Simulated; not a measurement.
# Zn (C2/m): notebook

The runs below take Zn through single point, equation of state, with LDA.

All numbers are computed with an electronic-structure code; they aren't measurements. Logs are shortened: lines on timing, memory, paths and dates and some standing lists are left out, and cuts for length are marked.

### 1 The structure

It takes space group C2/m (No. 12, monoclinic). The conventional cell has a = 4.536 Å, b = 2.617 Å, c = 7.472 Å, α = 90.00°, β = 102.30°, γ = 90.00°. Zn (site symmetry m) has 12 Zn at 2.62 to 2.89 Å as nearest neighbours. Zn (site symmetry 2/m) is surrounded by 12 Zn at 2.62 to 2.89 Å.

This isn't the form of Zn at room conditions, which is hcp.

### 2 Single point, LDA, 13.58 Å³/atom (volume scaled by 0.94)

Contents of input.yaml:

```yaml
crystal:
  lattice:
    - [2.2218679943, -1.2817756984, 0.0]
    - [2.2218679943, 1.2817756984, 0.0]
    - [-1.559223414, 0.0, 7.1513784527]
  atoms:
    - { symbol: Zn, position: [0.77801786, 0.77801786, 0.33450498] }
    - { symbol: Zn, position: [0.22198214, 0.22198214, 0.66549502] }
    - { symbol: Zn, position: [0.0, 0.0, 0.0] }
hamiltonian:
  xc: lda
  pseudopotentials: { kind: paw }
kpoints:
  mp_grid: { grid: [12, 12, 4] }
scf:
  occupations: { method: fermi_dirac, width: 0.05 }
output:
  forces: true
  stress: true
  eigenvalues: true
  write_density: true
  write_potential: true
  elf: true
  volumetric_format: npy
```

Potentials or basis: built-in PAW.

Launch:

```
$ dft run input.yaml --threads 2 --pin off --max-ram 5632MiB --backend cpu --events-out ev --progress --plain --runs-dir out
```

The program printed:

```text
Warning: RAYON_NUM_THREADS=2 ignored (pool sized by the plan → 2); use --threads N
Engine: dft, x86_64-unknown-linux-gnu
Pseudopotentials: kind: paw
Pseudopotential: Zn, paw, valence charge 12, recommended cutoff 420 eV (normal), Zn.paw
Functional definition: SPW92
  exchange = slater_x
  correlation = pw_c
Crystal: 3 atoms, lattice volume = 40.733 Å³
Basis set: ecut = 420 eV, 817 PW (Γ)
Bands: 22, of which v1, the nominal top of the filled ones, is band 18 counted from 1 (17 counted from 0)
Symmetry: 4 space group operations
Space group: C2/m (ITA 12), of the structure as read, at distance tolerance 3.4e-5 Å
k-points: 164 of 576
Non-local potential: Zn, projectors of the file, l = 0: 2, l = 1: 2, l = 2: 3, l = 3: 1
PAW form: soft (Blöchl's): semilocal exchange-correlation on the pseudo side does not see the compensation charge
PAW frozen core: Zn, regenerated for the run's functional, and the local potential with it (the file was generated under x = pbe(κ = 0.804, μ = 0.2195149727645171), c = pbe(β = 0.06672455060314922))
PAW one-centre angular grid: Zn, 590 points (default); XC on 64 Gauss nodes
Initial density: superposition of atomic densities (neutral atoms: chi_scale 0, normalization atom), corrected by the library's trained network
Initial wavefunctions: pseudopotential atomic-orbital guess
Functional: x = slater, c = lda
SCF iter   1: F=—  HF=-9738.739734 eV  |F-HF|=—  |Δ(HF+E_count)|=         —  Δρ=6.41e-3  dr2=6.06e-3  ethr=1.77e-3  ⟨swp⟩=5.8  Hψ=15713  notcnv=0
preconditioner: auto → none  [metal: Δε(μ)=0.016 eV  Ē_g=12.204 eV  σ=0.050 eV  W_gap=0.08  n_scr=6 (ndim 8)  ℏωp=34.9 eV  f_vac=0.000  D(μ)=0.83/eV (n_scr^D=4)  sad-step TF]
SCF iter   2: F=—  HF=-9738.738917 eV  |F-HF|=—  |Δ(HF+E_count)|=   8.17e-4  Δρ=1.67e-3  dr2=6.59e-4  ethr=1.68e-5  ⟨swp⟩=2.0  Hψ=8519  notcnv=0
SCF iter   3: F=—  HF=-9738.738611 eV  |F-HF|=—  |Δ(HF+E_count)|=   3.06e-4  Δρ=1.45e-3  dr2=3.12e-4  ethr=1.83e-6  ⟨swp⟩=2.0  Hψ=6393  notcnv=0
SCF iter   4: F=—  HF=-9738.738661 eV  |F-HF|=—  |Δ(HF+E_count)|=   4.96e-5  Δρ=5.80e-4  dr2=4.74e-4  ethr=8.67e-7  ⟨swp⟩=2.6  Hψ=6385  notcnv=0
SCF iter   5: F=—  HF=-9738.738578 eV  |F-HF|=—  |Δ(HF+E_count)|=   8.29e-5  Δρ=8.35e-5  dr2=1.00e-5  ethr=8.67e-7  ⟨swp⟩=1.5  Hψ=3733  notcnv=0
SCF iter   6: F=—  HF=-9738.738577 eV  |F-HF|=—  |Δ(HF+E_count)|=   4.49e-7  Δρ=3.90e-5  dr2=3.54e-7  ethr=2.79e-8  ⟨swp⟩=2.6  Hψ=6223  notcnv=0
SCF iter   7: F=—  HF=-9738.738577 eV  |F-HF|=—  |Δ(HF+E_count)|=   3.16e-7  Δρ=2.15e-5  dr2=1.40e-7  ethr=2.78e-10  ⟨swp⟩=9.7  Hψ=29029  notcnv=0
SCF iter   8: F=-9738.738577 eV  HF=-9738.738577 eV  |F-HF|=8.76e-9  |Δ(HF+E_count)|=   4.56e-8  Δρ=4.36e-6  dr2=8.13e-9  ethr=2.78e-10  ⟨swp⟩=8.4  Hψ=24185  notcnv=0
SCF 1 converged in 8 iterations: F = -9738.738577 eV  dr2 = 8.13e-9
SCF converged after 8 iterations
Free energy (F): -9738.738577 eV
Harris-Foulkes:  -9738.738577 eV  (|F-HF|=8.76e-9)
Internal energy: -9738.731768 eV  (E = F + TS)
E sigma→0 (E₀):  -9738.735173 eV
Entropy (-TS):   -0.006809 eV (-2.270 meV/atom)
Fermi energy:    12.514523 eV
--- Per-component energies (eV) ---
  E_band       = 183.160526
  E_kinetic    = 398.107376
  E_local      = -4399.800001  (includes V_loc(G=0)·N_el)
  E_nonlocal   = 1837.803043
  E_hartree    = 1843.689436
  E_xc         = -410.957348
  E_vxc        = -165.968864  (∫ρ·V_xc dr)
  E_paw        = -5256.978470  (= ΣΔE_a)
  E_vpaw       = -1174.355491  (= ΣTr[D̂ρ^β])
  E_aug_tail   = -0.001128  (compensation charges beyond the density's cutoff)
  E_ewald      = -3755.266101
  E_core_change = 4.671424  (= ΣΔE_core)
  E_smearing   = -0.006809  (= −TS)
  E_closure    = -0.000000  (closes the sum)
  Σ components = -9738.738577   (vs F -9738.738577, Δ=0.00e0)
--- Forces (eV/Å), atoms counted from 1 ---
  atom   1  Zn    -0.00210883     0.00000000    -0.01086373
  atom   2  Zn     0.00210883    -0.00000000     0.01086373
  atom   3  Zn     0.00000000     0.00000000    -0.00000000
  max |Σ_I F_I| component: 4.34e-19 eV/Å
--- Stress (GPa, compression-positive) ---
       -1.571110      -0.000000      -0.250911
       -0.000000      -1.795951      -0.000000
       -0.250911      -0.000000       4.300702
  P = ⅓ Tr σ = 0.3112 GPa (3.112 kbar)
--- Band table (eV; the first three rows and the last of 164) ---
  k-point 0: bands = ["1.0844", "3.0190", "3.0283", "4.1139", "4.3916", "4.3939", "4.4062", "4.4116", "4.4484", "4.4542", "4.8822", "4.8887", "5.0739", "5.0753", "5.0811", "5.0883", "5.1462", "5.1771", "14.1657", "14.2296", "26.8645", "30.7246"]
  k-point 1: bands = ["1.2657", "2.4989", "3.1957", "4.1158", "4.3677", "4.3919", "4.3941", "4.4093", "4.4145", "4.4454", "4.4496", "4.9018", "4.9058", "5.0188", "5.0193", "5.1209", "5.1255", "6.6783", "11.3960", "17.3418", "24.3399", "31.3978"]
  k-point 2: bands = ["1.7603", "1.8066", "3.2272", "4.1501", "4.1534", "4.3888", "4.3924", "4.4168", "4.4232", "4.4389", "4.4410", "4.9400", "4.9490", "4.9576", "4.9706", "5.1365", "5.1412", "8.2374", "9.4312", "20.7197", "20.8100", "31.2422"]
  k-point 163: bands = ["3.4614", "3.5225", "3.5297", "3.8060", "3.8484", "4.2568", "4.5824", "4.7063", "4.9137", "4.9706", "4.9830", "5.1920", "5.3441", "5.3593", "5.3661", "9.2677", "10.0900", "10.6638", "13.2735", "13.4880", "14.4345", "19.5901"]
```

It took 6 s on 2 threads of Intel Xeon Platinum 8259CL at 2.50GHz (Skylake/Cascade Lake), shared host; peak memory 0.45 GiB.

What came out:

* Free energy: -9738.7386 eV
* Pressure: 0.3 GPa
* Largest force: 0.011 eV/Å
* Band gap on the k mesh: none (metal or under the smearing width)

Caveat: the PAW data sets come from PBE, with cores solved anew for the run's functional, which leaves a small shift of forces and pressure.

### 3 Single point, LDA, 13.87 Å³/atom (volume scaled by 0.96)

Edit input.yaml of step 2 so:

```diff
@@ -2,5 +2,5 @@
   lattice:
-    - [2.2218679943, -1.2817756984, 0.0]
-    - [2.2218679943, 1.2817756984, 0.0]
-    - [-1.559223414, 0.0, 7.1513784527]
+    - [2.2375154675, -1.2908025853, 0.0]
+    - [2.2375154675, 1.2908025853, 0.0]
+    - [-1.5702042224, 0.0, 7.2017419322]
   atoms:
```

Potentials or basis: built-in PAW.

Launch:

```
$ dft run input.yaml --threads 2 --pin off --max-ram 5632MiB --backend cpu --events-out ev --progress --plain --runs-dir out
```

Wall time 5.5 s (2 threads of Intel Xeon Platinum 8259CL at 2.50GHz (Skylake/Cascade Lake), shared host); peak memory 0.45 GiB.

It converged, with:

```yaml
Free_energy: -9738.7345 eV
Pressure: -1.8 GPa
Largest_force: 0.009 eV/Å
Band_gap_on_the_k_mesh: none (metal or under the smearing width)
```

Caveat: the PAW data sets come from PBE, with cores solved anew for the run's functional, which leaves a small shift of forces and pressure.

### 4 Single point, LDA, 14.16 Å³/atom (volume scaled by 0.98)

Edit input.yaml of step 3 so:

```diff
@@ -2,5 +2,5 @@
   lattice:
-    - [2.2375154675, -1.2908025853, 0.0]
-    - [2.2375154675, 1.2908025853, 0.0]
-    - [-1.5702042224, 0.0, 7.2017419322]
+    - [2.2529470963, -1.2997049534, 0.0]
+    - [2.2529470963, 1.2997049534, 0.0]
+    - [-1.5810335593, 0.0, 7.2514106874]
   atoms:
```

Launch:

```
$ dft run input.yaml --threads 2 --pin off --max-ram 5632MiB --backend cpu --events-out ev --progress --plain --runs-dir out
```

Wall time 6.6 s (2 threads of Intel Xeon Platinum 8259CL at 2.50GHz (Skylake/Cascade Lake), shared host); peak memory 0.45 GiB.

Results (log left out):

* Free energy: -9738.7199 eV
* Pressure: -3.6 GPa
* Largest force: 0.009 eV/Å
* Band gap on the k mesh: none (metal or under the smearing width)

Caveat: the PAW data sets come from PBE, with cores solved anew for the run's functional, which leaves a small shift of forces and pressure.

### 5 Single point, LDA, 14.44 Å³/atom

Edit input.yaml of step 4 so:

```diff
@@ -2,5 +2,5 @@
   lattice:
-    - [2.2529470963, -1.2997049534, 0.0]
-    - [2.2529470963, 1.2997049534, 0.0]
-    - [-1.5810335593, 0.0, 7.2514106874]
+    - [2.2681701736, -1.30848701, 0.0]
+    - [2.2681701736, 1.30848701, 0.0]
+    - [-1.5917165425, 0.0, 7.3004081919]
   atoms:
@@ -20,5 +20 @@
   eigenvalues: true
-  write_density: true
-  write_potential: true
-  elf: true
-  volumetric_format: npy
```

Launch:

```
$ dft run input.yaml --threads 2 --pin off --max-ram 5632MiB --backend cpu --events-out ev --progress --plain --runs-dir out
```

Run time: 4.9 s. Hardware: 2 threads of Intel Xeon Platinum 8259CL at 2.50GHz (Skylake/Cascade Lake), shared host; peak memory 0.45 GiB.

The run converged. Its results:

- Free energy: -9738.6961 eV
- Pressure: -5.2 GPa
- Largest force: 0.009 eV/Å
- Band gap on the k mesh: none (metal or under the smearing width)

Caveat: the PAW data sets come from PBE, with cores solved anew for the run's functional, which leaves a small shift of forces and pressure.

### 6 Single point, LDA, 14.73 Å³/atom (volume scaled by 1.02)

Edit input.yaml of step 5 so:

```diff
@@ -2,5 +2,5 @@
   lattice:
-    - [2.2681701736, -1.30848701, 0.0]
-    - [2.2681701736, 1.30848701, 0.0]
-    - [-1.5917165425, 0.0, 7.3004081919]
+    - [2.2831916059, -1.3171527394, 0.0]
+    - [2.2831916059, 1.3171527394, 0.0]
+    - [-1.6022580189, 0.0, 7.348756675]
   atoms:
```

Potentials or basis: built-in PAW.

Launch:

```
$ dft run input.yaml --threads 2 --pin off --max-ram 5632MiB --backend cpu --events-out ev --progress --plain --runs-dir out
```

It took 5.1 s on 2 threads of Intel Xeon Platinum 8259CL at 2.50GHz (Skylake/Cascade Lake), shared host; peak memory 0.45 GiB.

Results (log left out):

```yaml
Free_energy: -9738.6644 eV
Pressure: -6.5 GPa
Largest_force: 0.009 eV/Å
Band_gap_on_the_k_mesh: none (metal or under the smearing width)
```

Caveat: the PAW data sets come from PBE, with cores solved anew for the run's functional, which leaves a small shift of forces and pressure.

### 7 Single point, LDA, 15.02 Å³/atom (volume scaled by 1.04)

Edit input.yaml of step 6 so:

```diff
@@ -2,5 +2,5 @@
   lattice:
-    - [2.2831916059, -1.3171527394, 0.0]
-    - [2.2831916059, 1.3171527394, 0.0]
-    - [-1.6022580189, 0.0, 7.348756675]
+    - [2.2980179408, -1.325705919, 0.0]
+    - [2.2980179408, 1.325705919, 0.0]
+    - [-1.6126625833, 0.0, 7.3964772113]
   atoms:
```

Launch:

```
$ dft run input.yaml --threads 2 --pin off --max-ram 5632MiB --backend cpu --events-out ev --progress --plain --runs-dir out
```

Wall time 4.9 s (2 threads of Intel Xeon Platinum 8259CL at 2.50GHz (Skylake/Cascade Lake), shared host); peak memory 0.45 GiB.

It converged, with:

```yaml
Free_energy: -9738.6257 eV
Pressure: -7.7 GPa
Largest_force: 0.009 eV/Å
Band_gap_on_the_k_mesh: none (metal or under the smearing width)
```

Caveat: the PAW data sets come from PBE, with cores solved anew for the run's functional, which leaves a small shift of forces and pressure.

### 8 Single point, LDA, 15.31 Å³/atom (volume scaled by 1.06)

Edit input.yaml of step 7 so:

```diff
@@ -2,5 +2,5 @@
   lattice:
-    - [2.2980179408, -1.325705919, 0.0]
-    - [2.2980179408, 1.325705919, 0.0]
-    - [-1.6126625833, 0.0, 7.3964772113]
+    - [2.3126553924, -1.3341501334, 0.0]
+    - [2.3126553924, 1.3341501334, 0.0]
+    - [-1.6229345964, 0.0, 7.4435898014]
   atoms:
```

Launch:

```
$ dft run input.yaml --threads 2 --pin off --max-ram 5632MiB --backend cpu --events-out ev --progress --plain --runs-dir out
```

Run time: 4.9 s. Hardware: 2 threads of Intel Xeon Platinum 8259CL at 2.50GHz (Skylake/Cascade Lake), shared host; peak memory 0.45 GiB.

The run converged. Its results:

```
Free energy            : -9738.5810 eV
Pressure               : -8.8 GPa
Largest force          : 0.009 eV/Å
Band gap on the k mesh : none (metal or under the smearing width)
```

Caveat: the PAW data sets come from PBE, with cores solved anew for the run's functional, which leaves a small shift of forces and pressure.

### 9 Equation of state, LDA

Potentials or basis: built-in PAW.

No new run: the results of the series are fitted here.

What came out:

* Equilibrium volume: 13.62 Å³/atom (rough: see the caveat)
* Bulk modulus at fixed shape and positions: 103 GPa (rough)

Energy against volume, from the lowest point:
```
volume (Å³/atom)  energy (meV/atom)
          13.578               0.00
          13.867               1.36
          14.156               6.22
          14.444              14.15
          14.733              24.73
          15.022              37.62
          15.311              52.53
```

Caveat: the minimum lies near or beyond the end of the volumes run; the cell was scaled at fixed shape and fractional positions, which overstates the stiffness of a crystal with free parameters, most of all of layers and chains.
